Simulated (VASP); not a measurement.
Write the native input for VASP 6.6.1 that does the following.

```yaml
Task: single point
Functional: PBEsol
Potentials_or_basis: VASP PAW PBE potentials, release 64 (Hg, F)
Cutoff: 520 eV
k_mesh: 8 × 8 × 8
Occupations: gaussian, width 0.02 eV
Spin: no spin polarisation
Dipole_correction: no
Further_INCAR_settings: ALGO = Fast; EDIFF = 1e-07; NBANDS = 20
```

The structure of HgF2 lies in POSCAR:

```
HgF2
1.0
    0.0000000000      2.6959935849      2.6959935849
    2.6959935849      0.0000000000      2.6959935849
    2.6959935849      2.6959935849      0.0000000000
Hg F
1 2
Direct
    0.0000000000      0.0000000000      0.0000000000
    0.7500000000      0.7500000000      0.7500000000
    0.2500000000      0.2500000000      0.2500000000
```

The cell comes from a database or a generator and needn't be the stable form of this composition.

One way to write it, as run:

INCAR

```
SYSTEM = HgF2
PREC = Accurate
ENCUT = 520
EDIFF = 1E-7
ISMEAR = 0
SIGMA = 0.02
LREAL = .FALSE.
LASPH = .TRUE.
NELM = 100
ALGO = Fast
ISIF = 2
LWAVE = .FALSE.
LCHARG = .TRUE.
GGA = PS
LELF = .TRUE.
LVHAR = .TRUE.
NBANDS = 20
```

KPOINTS

```
regular mesh
0
G
  8 8 8
  0 0 0
```

Potentials or basis: VASP PAW PBE potentials, release 64 (Hg, F).

Launch:

```sh
$ cat potpaw_PBE.64/Hg/POTCAR potpaw_PBE.64/F/POTCAR > POTCAR
$ mpirun -np 1 vasp_std > vasp.out
```

Results of the run:

- Pressure: 10.9 GPa
- Band gap on the k mesh: 0.75 eV, direct

Caveat: the PAW data sets were made with another functional, which shifts forces and pressure a little; spin-orbit coupling is left out, which moves the levels of the heavy elements.

Wall time 16 s on 1 thread of Intel(R) Xeon(R) Platinum 8488C (Sapphire Rapids) (shared host), peak memory 0.16 GiB.
